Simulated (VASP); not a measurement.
# ZrSe3 (P2_1/m) in VASP: a series of runs

One crystal, ZrSe3, is run at these levels: PBE+D3(BJ); tasks: relaxation of cell and atoms.

Program: VASP 6.6.1. These are calculated values, not measurements. Logs are shortened: lines on timing, memory, paths and dates and some standing lists are left out, and cuts for length are marked.

### Step 1. The structure

The structure is monoclinic, space group P2_1/m (No. 11). Conventional cell: a = 5.411 Å, b = 3.749 Å, c = 9.444 Å, α = 90.00°, β = 97.48°, γ = 90.00°. Zr (site symmetry m) has 8 Se at 2.72 to 2.87 Å as nearest neighbours. Se (site symmetry m) has 4 Zr at 2.72 to 2.87 Å as nearest neighbours. Around Se (site symmetry m) lie 1 Se at 2.34 Å. Around Se (site symmetry m) lie 1 Se at 2.34 Å.

### Step 2. Relaxation of cell and atoms, PBE+D3(BJ)

Input file INCAR:

```
ALGO = Normal ; EDIFF = 1E-6
EDIFFG = -0.01 ; ENCUT = 600
GGA = PE ; IBRION = 2
ISIF = 3 ; ISMEAR = 0
IVDW = 12 ; KPAR = 4
LASPH = T ; LCHARG = F
LREAL = F ; LWAVE = F
NELM = 80 ; NSW = 90
PREC = Accurate ; SIGMA = 0.03
```

Input file KPOINTS:

```
k-points
0
Gamma
  6 8 4
```

Input file POSCAR:

```
ZrSe3
1.0
    5.4109000000      0.0000000000      0.0000000000
    0.0000000000      3.7488000000      0.0000000000
   -1.2294209091      0.0000000000      9.3636349901
Zr Se
2 6
Direct
    0.2850000000      0.2500000000      0.6560000000
    0.7150000000      0.7500000000      0.3440000000
    0.7620000000      0.2500000000      0.5540000000
    0.2380000000      0.7500000000      0.4460000000
    0.4560000000      0.2500000000      0.1740000000
    0.5440000000      0.7500000000      0.8260000000
    0.8880000000      0.2500000000      0.1690000000
    0.1120000000      0.7500000000      0.8310000000
```

Potentials or basis: VASP PAW PBE potentials, release 64 (Zr_sv, Se).

Command:

```console
> cat potpaw_PBE.64/Zr_sv/POTCAR potpaw_PBE.64/Se/POTCAR > POTCAR
> mpirun -np 4 vasp_std > vasp.out
```

OUTCAR:

```text
EDIFF = 1E-6
   EDIFFG = -0.01
   ENCUT = 600
   GGA = PE
   IBRION = 2
   ISIF = 3
   ISMEAR = 0
   IVDW = 12
   LASPH = T
   LREAL = F
   NELM = 80
   NSW = 90
   PREC = Accurate
 IVDW          = 12

 ion  position               nearest neighbor table
   1  0.285  0.250  0.656-   4 2.72   4 2.72   6 2.73   6 2.73   8 2.74   8 2.74   3 2.87   3 2.87

   2  0.715  0.750  0.344-   3 2.72   3 2.72   5 2.73   5 2.73   7 2.74   7 2.74   4 2.87   4 2.87

   3  0.762  0.250  0.554-   2 2.72   2 2.72   1 2.87   1 2.87
   4  0.238  0.750  0.446-   1 2.72   1 2.72   2 2.87   2 2.87
   5  0.456  0.250  0.174-   7 2.34   2 2.73   2 2.73
   6  0.544  0.750  0.826-   8 2.34   1 2.73   1 2.73
   7  0.888  0.250  0.169-   5 2.34   2 2.74   2 2.74
   8  0.112  0.750  0.831-   6 2.34   1 2.74   1 2.74

  LATTYP: Found a simple monoclinic cell.
 ALAT       =     5.4109000000
 B/A-ratio  =     0.6928237447
 C/A-ratio  =     1.7453658356
 COS(beta)  =    -0.1301801047

  Lattice vectors:

 A1 = (   5.4109000000,   0.0000000000,   0.0000000000)
 A2 = (   0.0000000000,   3.7488000000,   0.0000000000)
 A3 = (  -1.2294209091,   0.0000000000,   9.3636349901)

Analysis of symmetry for initial positions (statically):
=====================================================================
 Subroutine PRICEL returns:
 Original cell was already a primitive cell.

 Routine SETGRP: Setting up the symmetry group for a
 simple monoclinic supercell.

 Subroutine GETGRP returns: Found  4 space group operations
 (whereof  2 operations were pure point group operations)
 out of a pool of  4 trial point group operations.

The static configuration has the point symmetry S_2 .
 The point group associated with its full space group is C_2h.

Analysis of symmetry for dynamics (positions and initial velocities):
=====================================================================
 Subroutine PRICEL returns:
 Original cell was already a primitive cell.

 Routine SETGRP: Setting up the symmetry group for a
 simple monoclinic supercell.

 Subroutine GETGRP returns: Found  4 space group operations
 (whereof  2 operations were pure point group operations)
 out of a pool of  4 trial point group operations.

The dynamic configuration has the point symmetry S_2 .
 The point group associated with its full space group is C_2h.

 Subroutine INISYM returns: Found  4 space group operations
 (whereof  2 operations are pure point group operations),
 and found     1 'primitive' translations

----------------------------------------------------------------------------------------

                                     Primitive cell

  volume of cell :     189.9355

  direct lattice vectors                    reciprocal lattice vectors
     5.410900000  0.000000000  0.000000000     0.184812138  0.000000000  0.024265353
     0.000000000  3.748800000  0.000000000     0.000000000  0.266752027  0.000000000
    -1.229420909  0.000000000  9.363634990     0.000000000  0.000000000  0.106796132

  length of vectors
     5.410900000  3.748800000  9.444000000     0.186398320  0.266752027  0.106796132

  position of ions in fractional coordinates (direct lattice)
     0.285000000  0.250000000  0.656000000
     0.715000000  0.750000000  0.344000000
     0.762000000  0.250000000  0.554000000
     0.238000000  0.750000000  0.446000000
     0.456000000  0.250000000  0.174000000
     0.544000000  0.750000000  0.826000000
     0.888000000  0.250000000  0.169000000
     0.112000000  0.750000000  0.831000000

  ion indices of the primitive-cell ions
   primitive index   ion index
                 1           1
                 2           2
                 3           3
                 4           4
                 5           5
                 6           6
                 7           7
                 8           8

----------------------------------------------------------------------------------------

 KPOINTS: k-points

Automatic generation of k-mesh.
 Grid dimensions read from file:
 generate k-points for:    6    8    4

 Generating k-lattice:

  Cartesian coordinates                     Fractional coordinates (reciprocal lattice)
     0.030802023  0.000000000  0.004044225     0.166666667  0.000000000 -0.000000000
     0.000000000  0.033344003  0.000000000     0.000000000  0.125000000  0.000000000
     0.000000000  0.000000000  0.026699033     0.000000000  0.000000000  0.250000000

  Length of vectors
     0.031066387  0.033344003  0.026699033

  Shift w.r.t. Gamma in fractional coordinates (k-lattice)
     0.000000000  0.000000000  0.000000000

 Subroutine IBZKPT returns following result:
 ===========================================

 Found     70 irreducible k-points:

 Following reciprocal coordinates:
            Coordinates               Weight
  0.000000  0.000000  0.000000      1.000000
  0.166667  0.000000  0.000000      2.000000
  0.333333  0.000000  0.000000      2.000000
  0.500000  0.000000 -0.000000      1.000000
  0.000000  0.125000  0.000000      2.000000
  0.166667  0.125000  0.000000      4.000000
[... 16 lines left out ...]
  0.333333  0.000000  0.250000      2.000000
  0.500000  0.000000  0.250000      2.000000
 [... further k-points ...]
   k-points           NKPTS =     70   k-points in BZ     NKDIM =     70   number of bands    NBANDS=     36
   number of dos      NEDOS =    301   number of ions     NIONS =      8
   total plane-waves  NPLWV = 115200
   dimension x,y,z NGX =    48 NGY =   30 NGZ =   80
   dimension x,y,z NGXF=    96 NGYF=   60 NGZF=  160
   ions per type =               2   6
   NGX,Y,Z   is equivalent  to a cutoff of  14.75, 13.30, 14.08 a.u.
   NGXF,Y,Z  is equivalent  to a cutoff of  29.50, 26.61, 28.17 a.u.
 SYSTEM =  unknown system
   PREC   = accura    normal or accurate (medium, high low for compatibility)
   ISTART =      0    job   : 0-new  1-cont  2-samecut
   ICHARG =      2    charge: 1-file 2-atom 10-const
   ISPIN  =      1    spin polarized calculation?
   LNONCOLLINEAR =      F non collinear calculations
   LSORBIT =      F    spin-orbit coupling
   LASPH  =      T    aspherical Exc in radial PAW
   ENCUT  =  600.0 eV  44.10 Ry    6.64 a.u.  10.81  7.49 18.86*2*pi/ulx,y,z
   NELM   =     80;   NELMIN=  2; NELMDL= -5     # of ELM steps
   EDIFF  = 0.1E-05   stopping-criterion for ELM
   LREAL  =      F    real-space projection
   EDIFFG = -.1E-01   stopping-criterion for IOM
   NSW    =     90    number of steps for IOM
   IBRION =      2    ionic relax: 0-MD 1-quasi-New 2-CG
   NFREE  =      1    steps in history (QN), initial steepest desc. (CG)
   ISIF   =      3    stress and relaxation
   ISYM   =      2    0-nonsym 1-usesym 2-fastsym
   POTIM  = 0.5000    time-step for ionic-motion
   TEBEG  =    0.0;   TEEND  =   0.0 temperature during run
   PSTRESS=    0.0 pullay stress
   NELECT =      60.0000    total number of electrons
   NUPDOWN=      -1.0000    fix difference up-down
   EMIN   =  10.00;   EMAX   =-10.00  energy-range for DOS
   EFERMI =   0.00;   METHOD = LEGACY
   ISMEAR =     0;   SIGMA  =   0.03  broadening in eV -4-tet -1-fermi 0-gaus
   EFERMI_NEDOS =   21; number of points for ismear=-14 and -15
   IALGO  =     38    algorithm
   IMIX   =      4    mixing-type and parameters
     AMIX     =   0.40;   BMIX     =  1.00
     AMIX_MAG =   1.60;   BMIX_MAG =  1.00
  volume/ion in A,a.u.               =      23.74       160.22
  Fermi-wavevector in a.u.,A,eV,Ry     =   1.114953  2.106955 16.913672  1.243120
  Thomas-Fermi vector in A             =   2.251553
   LORBIT       =      0    0 simple, 1 ext, 2 COOP (PROOUT), +10 PAW based schemes
   GGA     = PE    functional components
   LHFCALC =     F    Hartree Fock is set to
   AEXX    =    0.0000 exact exchange contribution
   IVDW    =    12    specifies the selected vdW correction
   LEPSILON=     F    determine dielectric tensor
   LRPA    =     F    only Hartree local field effects (RPA)
 conjugate gradient relaxation of ions
 non-spin polarized calculation
 Gauss-broadening in eV      SIGMA  =   0.03
  energy-cutoff  :      600.00
  volume of cell :      189.94
 maximum number of plane-waves:      6376
 NGX is ok and might be reduce to    48
   NGX = 21   NGY = 15   NGZ = 37

--------------------------------------- Ionic step        1  -------------------------------------------

 number of electron      59.9999995 magnetization

 Free energy of the ion-electron system (eV)
  ---------------------------------------------------
  ext. energy  EPLUGINS =         0.00000000
  ---------------------------------------------------
  free energy    TOTEN  =       -46.49591338 eV

  energy without entropy =      -46.49591338  energy(sigma->0) =      -46.49591338

------------------------ aborting loop because EDIFF is reached ----------------------------------------

 Edisp (eV)   -3.23077

 E8    (eV) :    -1.4269

  FORCE on cell =-STRESS in cart. coord.  units (eV):
  Direction    XX          YY          ZZ          XY          YZ          ZX
  --------------------------------------------------------------------------------------
  -------------------------------------------------------------------------------------
  Total       0.98892    -0.21944     0.58204     0.00000     0.00000    -0.05016
  in kB       8.34192    -1.85109     4.90969     0.00000     0.00000    -0.42309
  external pressure =        3.80 kB  Pullay stress =        0.00 kB
[... 115 lines left out ...]
  FREE ENERGIE OF THE ION-ELECTRON SYSTEM (eV)
  ---------------------------------------------------
  free  energy   TOTEN  =       -49.7428633331 eV

  energy  without entropy=      -49.7428633331  energy(sigma->0) =      -49.74286333

[... ionic steps 4 to 29 ...]

--------------------------------------- Ionic step       30  -------------------------------------------

 number of electron      59.9999998 magnetization

------------------------ aborting loop because EDIFF is reached ----------------------------------------

 Edisp (eV)   -3.33450

 E8    (eV) :    -1.4728
[... 81 lines left out ...]
  energy  without entropy=      -49.7655506626  energy(sigma->0) =      -49.76606037

--------------------------------------- Ionic step       32  -------------------------------------------

 number of electron      59.9999998 magnetization

 Free energy of the ion-electron system (eV)
  ---------------------------------------------------
  ext. energy  EPLUGINS =         0.00000000
  ---------------------------------------------------
  free energy    TOTEN  =       -46.43328018 eV

  energy without entropy =      -46.43225982  energy(sigma->0) =      -46.43277000

 E-fermi :   5.1376     XC(G=0):  -9.9664

 val. band max:        5.1316134397   @ k =   0.5000   0.2500  -0.0000
 cond. band min:       5.1426246350   @ k =   0.0000   0.0000   0.2500
 fundamental gap:      0.0110111952
 Fermi energy:         5.1375675969

 k-point     1 :       0.0000    0.0000    0.0000
  band No.  band energies     occupation
      1     -43.9970      2.00000
      2     -43.9953      2.00000
      3     -22.1263      2.00000
      4     -22.0979      2.00000
      5     -22.0190      2.00000
      6     -22.0130      2.00000
[... 925 lines left out ...]
     35       7.1725      0.00000
     36       7.2388      0.00000

 [... further k-points ...]

------------------------ aborting loop because EDIFF is reached ----------------------------------------

 Edisp (eV)   -3.33331

 E8    (eV) :    -1.4723

  FORCE on cell =-STRESS in cart. coord.  units (eV):
  Direction    XX          YY          ZZ          XY          YZ          ZX
  --------------------------------------------------------------------------------------
  -------------------------------------------------------------------------------------
  Total      -0.03045    -0.02144    -0.01518     0.00000     0.00000    -0.00482
  in kB      -0.26477    -0.18645    -0.13198     0.00000     0.00000    -0.04193
  external pressure =       -0.19 kB  Pullay stress =        0.00 kB
[... 23 lines left out ...]
  FREE ENERGIE OF THE ION-ELECTRON SYSTEM (eV)
  ---------------------------------------------------
  free  energy   TOTEN  =       -49.7665851971 eV

  energy  without entropy=      -49.7655648456  energy(sigma->0) =      -49.76607502

 reached required accuracy - stopping structural energy minimisation
```

Wall time 50 min (4 MPI ranks of Intel Xeon Platinum 8375C at 2.90GHz (Ice Lake), shared host); peak memory 0.71 GiB.

What came out:

```
Free energy                            : -49.7666 eV
Relaxed volume                         : 23.03 Å³/atom
Relaxed cell                           : a = 5.351 Å, b = 3.721 Å, c = 9.329 Å, α = 90.00°, β = 97.20°, γ = 90.00°
Space group after relaxing (to 0.05 Å) : P2_1/m (No. 11)
Energy gained by relaxing              : 5.0 meV/atom
Ionic steps                            : 32
Pressure after relaxing                : 0.0 GPa
Largest force after relaxing           : 0.006 eV/Å
Band gap on the k mesh                 : none (metal or under the smearing width)
Dispersion energy per atom             : -0.417 eV
```

Forces on the atoms (eV/Å):
```
Zr   0.000  0.000 -0.001
Zr   0.000  0.000  0.001
Se  -0.003  0.000  0.005
Se   0.003  0.000 -0.005
Se   0.001  0.000  0.004
Se  -0.001  0.000 -0.004
Se   0.001  0.000  0.001
Se  -0.001  0.000 -0.001
```

Step by step:
```tsv
step	energy change (eV)	largest force (eV/Å)	pressure (GPa)	volume (Å³)
1	0.0000	0.4724	0.38	189.94
2	-0.0095	0.1895	-1.35	191.49
3	-0.0162	0.1441	-0.69	190.87
4	-0.0285	0.0667	-0.20	188.78
5	-0.0304	0.0806	0.10	187.59
6	-0.0320	0.0536	-0.10	187.62
7	-0.0322	0.0673	-0.20	187.64
8	-0.0335	0.0559	-0.08	187.14
9	-0.0346	0.0664	0.21	185.99
10	-0.0356	0.0588	0.16	185.87
11	-0.0370	0.0644	0.02	185.51
12	-0.0371	0.0700	-0.01	185.42
13	-0.0379	0.0543	0.00	185.31
14	-0.0388	0.0478	0.03	185.01
15	-0.0391	0.0278	-0.06	185.03
16	-0.0392	0.0259	-0.15	185.05
17	-0.0392	0.0192	-0.12	185.04
18	-0.0394	0.0199	-0.02	184.70
19	-0.0394	0.0209	0.00	184.58
20	-0.0394	0.0242	0.08	184.35
21	-0.0394	0.0215	0.03	184.54
22	-0.0394	0.0213	0.03	184.56
23	-0.0395	0.0190	0.01	184.51
24	-0.0396	0.0230	-0.02	184.34
25	-0.0397	0.0196	0.05	184.18
26	-0.0397	0.0194	0.06	184.19
27	-0.0398	0.0195	0.00	184.28
28	-0.0398	0.0197	-0.03	184.32
29	-0.0399	0.0124	0.00	184.27
30	-0.0399	0.0111	0.03	184.21
31	-0.0399	0.0100	-0.04	184.33
32	-0.0399	0.0056	-0.02	184.28
```

Final structure:
```yaml
crystal:
  lattice:
    - [5.35094, 0.00000, 0.01358]
    - [0.00000, 3.72063, 0.00000]
    - [-1.19216, 0.00000, 9.25293]
  atoms:
    - { symbol: Zr, position: [0.28509, 0.25000, 0.66121] }
    - { symbol: Zr, position: [0.71491, 0.75000, 0.33879] }
    - { symbol: Se, position: [0.76310, 0.25000, 0.55627] }
    - { symbol: Se, position: [0.23690, 0.75000, 0.44373] }
    - { symbol: Se, position: [0.44723, 0.25000, 0.17027] }
    - { symbol: Se, position: [0.55277, 0.75000, 0.82973] }
    - { symbol: Se, position: [0.89337, 0.25000, 0.15990] }
    - { symbol: Se, position: [0.10663, 0.75000, 0.84010] }
```

Levels at points of the mesh, in eV from the Fermi level:
```csv
k point,band 26,band 27,band 28,band 29,band 30,band 31,band 32,band 33,band 34,band 35
"(0.00, 0.00, 0.00)",-0.75,-0.74,-0.64,-0.24,0.06,0.65,1.01,2.69,2.87,3.04
"(0.50, 0.00, 0.00)",-1.74,-1.16,-0.72,-0.43,-0.32,0.03,0.40,1.14,1.25,2.03
"(0.00, 0.50, 0.00)",-2.35,-1.66,-1.66,-1.31,-1.31,2.30,2.30,2.89,2.89,3.31
"(0.50, 0.50, 0.00)",-2.01,-1.93,-1.93,-1.44,-1.44,0.20,0.20,2.41,2.41,2.89
"(0.00, 0.00, 0.50)",-0.83,-0.74,-0.66,-0.30,-0.06,0.46,1.20,2.74,2.82,3.07
"(0.50, 0.00, 0.50)",-1.63,-1.62,-0.99,-0.53,-0.49,0.07,0.23,1.13,1.27,2.07
"(0.00, 0.50, 0.50)",-2.34,-1.95,-1.95,-1.29,-1.29,2.35,2.35,2.90,2.90,3.25
"(0.50, 0.50, 0.50)",-2.29,-1.70,-1.70,-1.51,-1.51,0.21,0.21,2.51,2.51,2.87
```

### Step 3. Relaxation of cell and atoms, PBE+D3(BJ)

This run uses another cell than the first one, of 23.03 Å³/atom, 0.970 times its volume.

Edit INCAR of step 2 so:

```diff
@@ -1,3 +1,3 @@
-ALGO = Normal ; EDIFF = 1E-6
-EDIFFG = -0.01 ; ENCUT = 600
+ALGO = Normal ; EDIFF = 1E-7
+EDIFFG = -0.005 ; ENCUT = 600
 GGA = PE ; IBRION = 2
```

KPOINTS is that of step 2.

Input file POSCAR:

```
ZrSe3                                   
1.0
    5.3509404123      0.0000000000      0.0135778675
    0.0000000000      3.7206324685      0.0000000000
   -1.1921624873      0.0000000000      9.2529282130
  Zr              Se            
     2     6
Direct
     0.2850916972156258    0.2500000000000000    0.6612087245069621
     0.7149083027843742    0.7500000000000000    0.3387912754930381
     0.7630983987556792    0.2500000000000000    0.5562670456660859
     0.2369016012443207    0.7500000000000000    0.4437329543339139
     0.4472298590123416    0.2500000000000000    0.1702676512058176
     0.5527701409876585    0.7500000000000000    0.8297323487941822
     0.8933742549129885    0.2500000000000000    0.1598986884905357
     0.1066257450870116    0.7500000000000000    0.8401013115094644
```

Potentials or basis: VASP PAW PBE potentials, release 64 (Zr_sv, Se).

Command:

```console
> cat potpaw_PBE.64/Zr_sv/POTCAR potpaw_PBE.64/Se/POTCAR > POTCAR
> mpirun -np 4 vasp_std > vasp.out
```

Wall time 4.8 min (4 MPI ranks of Intel Xeon Platinum 8375C at 2.90GHz (Ice Lake), shared host); peak memory 0.68 GiB.

The run converged. Its results:

```
Free energy                            : -49.7660 eV
Relaxed volume                         : 23.03 Å³/atom
Relaxed cell                           : a = 5.350 Å, b = 3.720 Å, c = 9.329 Å, α = 90.00°, β = 97.20°, γ = 90.00°
Space group after relaxing (to 0.05 Å) : P2_1/m (No. 11)
Energy gained by relaxing              : 0.0 meV/atom
Ionic steps                            : 2
Pressure after relaxing                : 0.0 GPa
Largest force after relaxing           : 0.004 eV/Å
Band gap on the k mesh                 : none (metal or under the smearing width)
Dispersion energy per atom             : -0.417 eV
```

Forces on the atoms (eV/Å):
```
Zr  -0.001  0.000 -0.003
Zr   0.001  0.000  0.003
Se  -0.002  0.000  0.002
Se   0.002  0.000 -0.002
Se  -0.004  0.000  0.002
Se   0.004  0.000 -0.002
Se   0.004  0.000  0.000
Se  -0.004  0.000  0.000
```

Final structure:
```yaml
crystal:
  lattice:
    - [5.34999, 0.00000, 0.01348]
    - [0.00000, 3.72042, 0.00000]
    - [-1.19212, 0.00000, 9.25291]
  atoms:
    - { symbol: Zr, position: [0.28509, 0.25000, 0.66120] }
    - { symbol: Zr, position: [0.71491, 0.75000, 0.33880] }
    - { symbol: Se, position: [0.76307, 0.25000, 0.55629] }
    - { symbol: Se, position: [0.23693, 0.75000, 0.44371] }
    - { symbol: Se, position: [0.44724, 0.25000, 0.17029] }
    - { symbol: Se, position: [0.55276, 0.75000, 0.82971] }
    - { symbol: Se, position: [0.89338, 0.25000, 0.15991] }
    - { symbol: Se, position: [0.10662, 0.75000, 0.84009] }
```

Levels at points of the mesh, in eV from the Fermi level:
| k point | band 27 | band 28 | band 29 | band 30 | band 31 | band 32 | band 33 | band 34 |
| --- | --- | --- | --- | --- | --- | --- | --- | --- |
| (0.00, 0.00, 0.00) | -0.74 | -0.64 | -0.24 | 0.06 | 0.65 | 1.01 | 2.69 | 2.87 |
| (0.50, 0.00, 0.00) | -1.16 | -0.72 | -0.43 | -0.32 | 0.03 | 0.40 | 1.14 | 1.24 |
| (0.00, 0.50, 0.00) | -1.67 | -1.67 | -1.31 | -1.31 | 2.30 | 2.30 | 2.89 | 2.89 |
| (0.50, 0.50, 0.00) | -1.93 | -1.93 | -1.44 | -1.44 | 0.20 | 0.20 | 2.41 | 2.41 |
| (0.00, 0.00, 0.50) | -0.74 | -0.66 | -0.30 | -0.06 | 0.46 | 1.20 | 2.74 | 2.83 |
| (0.50, 0.00, 0.50) | -1.62 | -0.99 | -0.53 | -0.49 | 0.07 | 0.23 | 1.13 | 1.27 |
| (0.00, 0.50, 0.50) | -1.95 | -1.95 | -1.29 | -1.29 | 2.35 | 2.35 | 2.90 | 2.90 |
| (0.50, 0.50, 0.50) | -1.70 | -1.70 | -1.51 | -1.51 | 0.21 | 0.21 | 2.51 | 2.51 |
